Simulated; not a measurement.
Input of a run:

The input input.yaml:

```yaml
crystal:
  lattice:
    - [3.915, 0.0, 0.0]
    - [-1.9575, 3.3904894558, 0.0]
    - [0.0, 0.0, 12.725]
  atoms:
    - { symbol: In, position: [0.3333333333, 0.6666666667, 0.804] }
    - { symbol: Cd, position: [0.0, 0.0, 0.537] }
    - { symbol: Ga, position: [0.3333333333, 0.6666666667, 0.286] }
    - { symbol: S, position: [0.3333333333, 0.6666666667, 0.611] }
    - { symbol: S, position: [0.6666666667, 0.3333333333, 0.923] }
    - { symbol: S, position: [0.3333333333, 0.6666666667, 0.102] }
    - { symbol: S, position: [0.0, 0.0, 0.342] }
hamiltonian:
  xc: rpbe
  pseudopotentials: { kind: paw_fr }
  dispersion: d4
magnetization:
  noncollinear: true
  spin_orbit: true
kpoints:
  mp_grid: { grid: [8, 8, 2] }
scf:
  occupations: { method: fermi_dirac, width: 0.01 }
  n_extra_bands: 17
output:
  forces: true
  stress: true
  eigenvalues: true
  dos: { projected: false, de: 0.05, nscf_kmesh: { grid: [12, 12, 3] } }
  write_density: true
  write_potential: true
  elf: true
  volumetric_format: npy
```

Potentials or basis: built-in PAW.

Launch:

```bash
$ dft run input.yaml --threads 4 --pin off --max-ram 10240MiB --backend cpu --events-out ev --progress --plain --runs-dir out
```

(1) Estimate the density of states at the Fermi level.

(2) Predict the band gap on the k mesh.

(3) Estimate the pressure.

(4) Predict the largest force.

## Answers

(1) 0.66 states/eV per cell.

(2) none (metal or under the smearing width).

(3) -0.6 GPa.

(4) 3.174 eV/Å.

Caveat: pairwise dispersion overbinds metals, which lowers pressure and volume; the PAW data sets come from PBE, with cores solved anew for the run's functional, which leaves a small shift of forces and pressure; forces of over 1 eV/Å show positions far from the minimum, so gaps and moduli don't describe the material at rest.

Timing: the run behind this (7 atoms in its input) took 1.8 min (wall time) on 4 threads of AMD EPYC 7R43 (Zen 3), with a peak memory of 1.8 GiB. The host was shared, and the program was a development build.
